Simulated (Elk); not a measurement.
**ScAs: a single-point run**

Wanted: a converged single-point run for ScAs, and a check of what comes out.

Method: DFT, LDA (Perdew-Wang), all-electron APW+lo, Dirac cores, scalar-relativistic bands, in Elk 11.2.3 with local patches.

2 further runs of the same task are left out: 2 for a known fault of the program.

## Step 1: The starting structure

Symmetry: Fm-3m, No. 225, cubic system. The conventional cell has a = 5.482 Å, b = 5.482 Å, c = 5.482 Å, α = 90.00°, β = 90.00°, γ = 90.00°. Sc (site symmetry m-3m) has 6 As at 2.74 Å as nearest neighbours. As (site symmetry m-3m) has 6 Sc at 2.74 Å as nearest neighbours.

As a file:

```
CELL_PARAMETERS angstrom
0.00000 2.74113 2.74113
2.74113 0.00000 2.74113
2.74113 2.74113 0.00000
ATOMIC_POSITIONS crystal
Sc 0.00000 0.00000 0.00000
As 0.50000 0.50000 0.50000
```

## Step 2: Running it

The input, elk.in:

```
tasks
  0
  110
  115

xctype
  3

rgkmax
  9

gmaxvr
  12

lmaxapw
  6

lmaxo
  6

lmaxi
  4

nrmtscf
  1.5

nempty
  6

epspot
  1e-06

epsengy
  0.0001

maxscl
  60

swidth
  0.008

stype
  0

lradstp
  2

mixtype
  3

hmaxvr
  4

nxoapwlo
  1

tforce
  .true.

sppath
  './'

avec
  0.00000000000 5.17998003716 5.17998003716
  5.17998003716 0.00000000000 5.17998003716
  5.17998003716 5.17998003716 0.00000000000

atoms
  2
  'Sc.in'
  1
  0.000000000000 0.000000000000 0.000000000000   0.000 0.000 0.000
  'As.in'
  1
  0.500000000000 0.500000000000 0.500000000000   0.000 0.000 0.000

ngrid
  8 8 8
```

Elk's species files are used as shipped, but for the radius rmt:

```
Sc.in: 0.436436E-06    1.9000    47.5162    500    : rminsp, rmt, rmaxsp, nrmt
As.in: 0.348155E-06    1.9000    44.7786    500    : rminsp, rmt, rmaxsp, nrmt
```

Run with:

```console
> OMP_NUM_THREADS=1 elk
```

stdout:

```text
┌─────────────────────────────────┐
│ Elk code version 11.2.3 started │
└─────────────────────────────────┘

Error(readinput): invalid block name : ngrid
```

Wall time 0.01 s (1 thread of AMD EPYC 9R45 (Zen 5), shared host); peak memory 0.03 GiB.

## Step 3: Diagnosis

Nothing was computed: the input was turned down at the start. Its message: «Error(readinput): invalid block name : ngrid  »

The parser met a name that isn't among its keywords: a slip in spelling.

What to do: correct the name of the key.

## Step 4: What came out

| quantity | value |
| --- | --- |
| ending | refused |
| cause | a misspelt key |

What this shows: The run has to be repeated with the input mended.
